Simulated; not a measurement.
**What DFT gives for CdBiClO2**

```xyz
10
Lattice="7.5289 0.0000 0.0000 0.0000 4.1075 0.0000 -1.2017 0.0000 5.8910" Properties=species:S:1:pos:R:3 pbc="T T T"
O     5.8885    1.0269    3.0221
O     0.4387    3.0807    2.8689
O     2.3446    1.0269    3.2695
O     3.9826    3.0807    2.6215
Cl    6.1169    3.0807    0.2121
Cl    0.2104    1.0269    5.6789
Cd    6.0477    3.0807    3.9099
Cd    0.2795    1.0269    1.9812
Bi    4.1101    1.0269    1.8268
Bi    2.2172    3.0807    4.0642
```

Level: r2SCAN, no spin polarisation; 500 eV; 4×6×5 Γ-centred mesh; fermi-dirac occupations (width 0.1 eV); the program, fixed geometry.

Which atom feels the largest force, and which way?

The largest is on O3 (and as large on other atoms): 1.19 eV/Å, components (0.85, 0.00, -0.83). It makes 107° with the line to a nearest neighbour, Bi10 at 2.21 Å.

What is the formation energy?

-1.35 eV an atom against the elements' usual phases (free molecules for gases, crystals otherwise, with no correction for O₂ or N₂), so it is bound against them; other compounds may still compete. Relaxing would lower it.

How is the charge shared?

Bader charges in e: Cd +1.30, Bi +1.86, Cl -0.70, O -1.25 to -1.21. In the mean Bi gives up most and O takes most.

Is there a gap, and of what kind?

The gap is 3.58 eV, indirect (the least direct gap found is 3.71 eV).

What do density and ELF say about some of the short contacts?

O–Bi at 2.14 Å: least valence density 0.69 e/Å³ and ELF 0.30 there. O–Cd at 2.18 Å: least valence density 0.49 e/Å³ and ELF 0.13 there. Cl–Cd at 2.47 Å: least valence density 0.42 e/Å³ and ELF 0.15 there. These are pseudo-fields; inside the PAW spheres they differ from the all-electron ones.

Origin: a database entry at a rescaled volume. Caveats: no spin-orbit coupling, which can shift this gap by tenths of an eV.

Cost: the run behind this (10 atoms in its input) took 2.7 min of wall time on one thread (processor not recorded). The program was a development build.
